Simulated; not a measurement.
## Relaxing NbPd₃

Method: DFT PBEsol, scalar-relativistic, plane waves, PAW. (420 eV cutoff, 16×16×16 k-mesh, Gaussian smearing of 0.10 eV, no spin polarisation)

What was changed: relaxed at 25 GPa.

Other phases may be more stable at this pressure.

Command:

```bash
dft run input.yaml --threads 1 --pin off --max-ram 2560MiB --backend cpu --events-out ev --progress --plain --runs-dir out
```

Input:

```yaml
crystal:
  lattice:
    - [-1.8807646455, 1.8807646455, 3.8620367853]
    - [1.8807646455, -1.8807646455, 3.8620367853]
    - [1.8807646455, 1.8807646455, -3.8620367853]
  atoms:
    - { symbol: Nb, position: [0.0, 0.0, 0.0] }
    - { symbol: Pd, position: [0.75, 0.25, 0.5] }
    - { symbol: Pd, position: [0.25, 0.75, 0.5] }
    - { symbol: Pd, position: [0.5, 0.5, 0.0] }
basis:
  ecutwfc: 420
kpoints:
  mp_grid: { grid: [16, 16, 16] }
hamiltonian:
  xc: pbesol
scf:
  occupations: { method: gaussian, width: 0.1 }
output:
  forces: true
  stress: true
  eigenvalues: true
  write_density: true
  write_potential: true
  elf: true
  volumetric_format: npy
relax:
  adjacent_minimum: "off"
  f_tol: 0.008
  max_steps: 50
  cell: { stress_tol: 0.08, p_target: 25.0 }
```

F is the free energy. Steps run on the plane waves of an earlier cell, but the last one, and at times one on the way, on a freshly chosen basis, so a repeated geometry can differ a little in energy. The relaxation lowers the enthalpy F + PV at the target pressure, so F itself can rise.

Steps:

| step | F − F(1) (eV) | largest force component (eV/Å) | V (Å³/atom) | P (GPa) |
| --- | --- | --- | --- | --- |
| 1 | 0.0000 | 0.000 | 13.661 | 26.09 |
| 2 | -0.0619 | 0.000 | 13.761 | 23.58 |
| 3 | -0.0275 | 0.000 | 13.704 | 24.99 |
| 4 | -0.0276 | 0.000 | 13.704 | 24.99 |

Relaxed structure:

```xyz
4
Lattice="-1.8828 1.8828 3.8658 1.8828 -1.8828 3.8658 1.8828 1.8828 -3.8658" Properties=species:S:1:pos:R:3 pbc="T T T"
Nb    0.0000    0.0000    0.0000
Pd    0.0000    1.8828    1.9329
Pd    1.8828    0.0000    1.9329
Pd    0.0000    0.0000    3.8658
```

It takes space group I4/mmm (No. 139, tetragonal). The conventional cell has a = 3.766 Å, b = 3.766 Å, c = 7.732 Å, α = 90.00°, β = 90.00°, γ = 90.00°. Nb (site symmetry 4/mmm) has 12 Pd at 2.66 to 2.70 Å as nearest neighbours. Pd (site symmetry -4m2) has 8 Pd at 2.66 to 2.70 Å and 4 Nb at 2.70 Å as nearest neighbours. Pd (site symmetry 4/mmm) has 4 Nb at 2.66 Å and 8 Pd at 2.70 Å as nearest neighbours.

The run converged. The run took 110 s on 1 thread of Intel(R) Xeon(R) Platinum 8488C (Sapphire Rapids) (shared host), peak memory 0.83 GiB.